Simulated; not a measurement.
**La2Sb (I4/mmm): equation of state**

An exercise on one series of results from a longer session: the logs are not shown, and one member is left open.

Program: an electronic-structure code. Level of theory: DFT PBE, scalar-relativistic, plane waves, PAW. These are calculated values, not measurements.

2 further runs of the same task are left out: 2 that didn't finish.

### The starting structure

It takes space group I4/mmm (No. 139, tetragonal). The conventional cell has a = 4.661 Å, b = 4.661 Å, c = 18.221 Å, α = 90.00°, β = 90.00°, γ = 90.00°. Around La (site symmetry mmm) lie 4 La at 3.30 Å and 4 Sb at 3.43 Å. La (site symmetry 4mm) is surrounded by 5 Sb at 3.34 to 3.38 Å. Sb (site symmetry 4mm) has 9 La at 3.34 to 3.43 Å as nearest neighbours.

As a file:

```cif
data_structure
_symmetry_space_group_name_H-M 'P 1'
_symmetry_Int_Tables_number 1
_cell_length_a 9.6881
_cell_length_b 9.6881
_cell_length_c 9.6881
_cell_angle_alpha 152.164
_cell_angle_beta 152.164
_cell_angle_gamma 39.774
_cell_volume 197.89
loop_
_atom_site_label
_atom_site_type_symbol
_atom_site_fract_x
_atom_site_fract_y
_atom_site_fract_z
_atom_site_occupancy
La1 La 0.50000 0.00000 0.50000 1
La2 La 0.00000 0.50000 0.50000 1
La3 La 0.32120 0.32120 0.00000 1
La4 La 0.67880 0.67880 0.00000 1
Sb1 Sb 0.13793 0.13793 0.00000 1
Sb2 Sb 0.86207 0.86207 0.00000 1
```

This cell comes from an earlier session at PBE: 32.982 Å³/atom at -0.01 GPa, on a 8×8×8 mesh.

Volume factors to run: 0.980, 1.020, 0.960, 1.040, 1.070, 1.100, 0.945.

Set-up of the first run:

Contents of input.yaml:

```yaml
crystal:
  lattice:
    - [-2.3146746423, 2.3146746423, 9.0491715762]
    - [2.3146746423, -2.3146746423, 9.0491715762]
    - [2.3146746423, 2.3146746423, -9.0491715762]
  atoms:
    - { symbol: La, position: [0.5, 0.0, 0.5] }
    - { symbol: La, position: [0.0, 0.5, 0.5] }
    - { symbol: La, position: [0.321198372, 0.321198372, 0.0] }
    - { symbol: La, position: [0.678801628, 0.678801628, 0.0] }
    - { symbol: Sb, position: [0.1379290708, 0.1379290708, 0.0] }
    - { symbol: Sb, position: [0.8620709292, 0.8620709292, 0.0] }
basis:
  ecutwfc: 420
  ecutrho_ratio: 4
kpoints:
  mp_grid: { grid: [8, 8, 8] }
hamiltonian:
  xc: pbe
scf:
  occupations: { method: gaussian, width: 0.05 }
output:
  forces: true
  stress: true
  eigenvalues: true
relax:
  f_tol: 0.01
  max_steps: 40
  cell: { stress_tol: 0.1, fix: [volume] }
```

Run with:

```console
$ dft run input.yaml --threads 4 --pin off --max-ram 8192MiB --backend cpu --events-out ev --progress --plain --runs-dir out
```

Steps of the session up to this table: Volume × 0.980; Volume × 1.020; At 0.960 of the relaxed volume; Scaling the volume by 1.040; Scaling the volume by 1.070; At 1.100 of the relaxed volume; At 0.945 of the relaxed volume.

One table of the session follows, with a row left open; its other results are not shown here.

It belongs to the step «The fit». 

| volume (Å³/atom) | energy (meV/atom) | pressure (GPa) |
| --- | --- | --- |
| 31.168 | 17.55 | 3.25 |
| 31.662 | 9.03 | 2.26 |
| 32.322 | 2.17 | 1.07 |
| 32.982 | 0.00 | -0.01 |
| 33.641 | 2.09 | -0.99 |
| 34.301 | 7.92 | -1.86 |
| 35.290 | ? | ? |
| 36.280 | 44.77 | -4.01 |

**Question.** Estimate the row for volume (Å³/atom) = 35.290.

Worked estimate for «energy (meV/atom)». A straight line through the neighbours (34.301, 7.92) and (36.280, 44.77) gives 7.92 + (44.77 − 7.92) × (35.290 − 34.301) / (36.280 − 34.301) = 26.34; a parabola fitted to 3 rows on both sides gives 22.70.

The run gave: energy (meV/atom): 23.03; pressure (GPa): -3.01. In «energy (meV/atom)» the line misses by +3.31 and the parabola by -0.33.

Wall times with 6 atoms in the input, where recorded: PBE fixed-volume relaxation (7 runs), 57 s to 1.7 min each; PBE single point, 2.2 min. They ran on 4 threads of AMD EPYC (Zen 3). Each time covers all that its run computed. The hosts were shared, and the program was a development build.
